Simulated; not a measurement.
**EuO under changes of volume**

One of the cells (17.013 Å³/atom); the others are scaled copies at fixed shape and fractional positions:

```
CELL_PARAMETERS angstrom
0.00000 2.57195 2.57195
2.57195 0.00000 2.57195
2.57195 2.57195 0.00000
ATOMIC_POSITIONS crystal
Eu 0.00000 0.00000 0.00000
O 0.50000 0.50000 0.50000
```

- Program: an electronic-structure code
- Functional: PBE
- Dispersion: D4
- Potentials or basis: built-in PAW
- Cutoff: 420 eV (not typed: the program's choice for these potentials)
- k mesh: 9 × 9 × 9
- Occupations: fermi-dirac, width 0.05 eV
- Spin: collinear spin, ferromagnetic start
- Starting moments: [7.0, 0.0] μB

| volume (Å³/atom) | energy over the lowest point (meV/atom) | pressure (GPa) | moment (μB per cell) |
| --- | --- | --- | --- |
| 15.992 | 0.00 | -1.3 | 6.95 |
| 16.333 | 4.69 | -3.2 | 6.96 |
| 16.673 | 13.22 | -4.9 | 6.97 |
| 17.013 | 25.18 | -6.4 | 6.98 |
| 17.354 | 40.32 | -7.8 | 6.98 |
| 17.694 | 58.19 | -9.0 | 6.99 |
| 18.034 | ? | ? | ? |

Task: What does the run at 18.034 Å³/atom give?

Result: Energy over the lowest point 78.42 meV/atom; pressure -10.0 GPa; moment 6.99 μB per cell.

Worked out: A Birch-Murnaghan fit of order 3 (a polynomial in V^(-2/3)) to the other rows has its minimum at 15.79 Å³/atom, just outside them, with B0 = V·E''(V) = 100 GPa and B' = 4.0. It gives 78.58 meV/atom at 18.034 Å³/atom, against the run's 78.42, and -dE/dV = -10.2 GPa, against -10.0. A straight line through the other rows of the moment, of slope 0.0227 μB per Å³/atom, extrapolates to 7.00 μB, against the run's 6.99.

Energies are extrapolated to zero smearing.

Caveats: a cell with one magnetic atom can't hold antiferromagnetic order, which such compounds often take; without U or exact exchange the f levels are misplaced, which can close gaps and shift moments and volumes; pairwise dispersion overbinds metals, which lowers pressure and volume.

Time and hardware: 7 timed runs behind this (PBE+D4 single point; inputs of 2 atoms) needed 2.1 to 2.8 s of wall time each (median 2.5 s), on 2 threads of Arm Neoverse V2. Launch command: `dft run input.yaml --threads 2 --pin off --max-ram 5120MiB --backend cpu --events-out ev --progress --plain --runs-dir out`. The hosts were shared with other jobs. The program was a development build.
